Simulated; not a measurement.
Runs of the program on CsI. The structure is cubic, space group Pm-3m (No. 221). Conventional cell: a = 4.567 Å, b = 4.567 Å, c = 4.567 Å, α = 90.00°, β = 90.00°, γ = 90.00°. Cs (site symmetry m-3m) has 8 I at 3.95 Å as nearest neighbours. I (site symmetry m-3m) is surrounded by 8 Cs at 3.95 Å.

```csv
task,level,cell,cutoff (eV),smearing,gap on the mesh (eV),pressure (GPa),relaxed volume (Å³/atom)
relaxation of cell and atoms,revPBE+D4,relaxed,-,fermi-dirac 0.05 eV,(c),0.0,51.00
band structure,RPBE,as given,90,fermi-dirac 0.05 eV,4.17,2.0,-
relaxation of cell and atoms,RPBE,relaxed,-,fermi-dirac 0.05 eV,(b),0.0,57.72
single point,PBE,as given,90,gaussian 0.015 eV,3.89,0.8,-
relaxation of cell and atoms,LDA,relaxed,-,fermi-dirac 0.05 eV,3.80,0.0,(a)
single point,PBE,as given,90,gaussian 0.016 eV,3.89,0.8,-
```

Alike in all rows: potentials or basis all-electron LAPW, scalar-relativistic; no spin polarisation; k mesh 6 × 6 × 6; basis error allowed 0.001 eV/atom.

Problem. Estimate the missing entries.

Solution. (a) 42.65; (b) 3.64; (c) 3.91.

Caveats: spin-orbit coupling is left out, which moves the levels of the heavy elements; the volume moved by over 15 % (some runs); the volume moved by +21 % from the deposited cell, more than functionals usually miss (some runs); the volume moved by -10 % from the deposited cell, more than functionals usually miss (some runs).

A k mesh can miss the band edges, and the runs leave out spin-orbit coupling on Cs, I.

Wall-clock times with 2 atoms in the input: PBE single point (2 runs), 4.2 to 4.7 s each; RPBE band structure, 6 s; revPBE+D4 cell relaxation, 13 s; LDA cell relaxation, 15 s; RPBE cell relaxation, 17 s. They ran on one thread of Arm Neoverse V2. Each time covers all that its run computed. The hosts were shared, and the program was a development build.
